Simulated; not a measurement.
## BeSe across functionals

```
Be Se
1.0
     0.00000    2.53500    2.53500
     2.53500    0.00000    2.53500
     2.53500    2.53500    0.00000
Be Se
1 1
Cartesian
  0.0000 0.0000 0.0000
  3.8025 3.8025 3.8025
```

Atoms are numbered in the order listed.

The conventional cell has a = 5.070 Å, b = 5.070 Å, c = 5.070 Å, α = 90.00°, β = 90.00°, γ = 90.00°. Around Be (atom 1) lie 4 Se at 2.20 Å. Se (atom 2) has 4 Be at 2.20 Å as nearest neighbours.

The cell comes from COD entry 9008837, which wasn't checked; take it as a given geometry. It differs from other determinations.

One fixed cell is solved with several functionals by full-potential LAPW, scalar-relativistically. A positive pressure means that the functional wants a larger cell.

Sampling and basis: a Γ-centred 10×10×10 k mesh, Fermi–Dirac smearing of 0.02 eV, basis error target 1 meV/atom, no spin polarisation.

**Question.** One of the runs gave P (GPa) = 0.58, gap over the k mesh and a high-symmetry path (eV) = 2.39, lowest level at Γ above −25 eV, from the valence-band top or, without a gap, the Fermi level (eV) = -14.13. Which setting was it?
A. PBEsol
B. r²SCAN
C. LDA
D. PBE

**Answer.** C. The full set:
```json
{"setting": "PBE", "P (GPa)": "5.35", "gap over the k mesh and a high-symmetry path (eV)": "2.54", "lowest level at Γ above −25 eV, from the valence-band top or, without a gap, the Fermi level (eV)": "-14.09"}
{"setting": "LDA", "P (GPa)": "0.58", "gap over the k mesh and a high-symmetry path (eV)": "2.39", "lowest level at Γ above −25 eV, from the valence-band top or, without a gap, the Fermi level (eV)": "-14.13"}
{"setting": "PBEsol", "P (GPa)": "2.93", "gap over the k mesh and a high-symmetry path (eV)": "2.39", "lowest level at Γ above −25 eV, from the valence-band top or, without a gap, the Fermi level (eV)": "-14.12"}
{"setting": "r²SCAN", "P (GPa)": "4.82", "gap over the k mesh and a high-symmetry path (eV)": "3.01", "lowest level at Γ above −25 eV, from the valence-band top or, without a gap, the Fermi level (eV)": "-14.63"}
```

Time and hardware: 4 timed runs behind this (inputs of 2 atoms) needed 4.7 to 12 s of wall time each, on one thread (processor not recorded). The program was a development build.
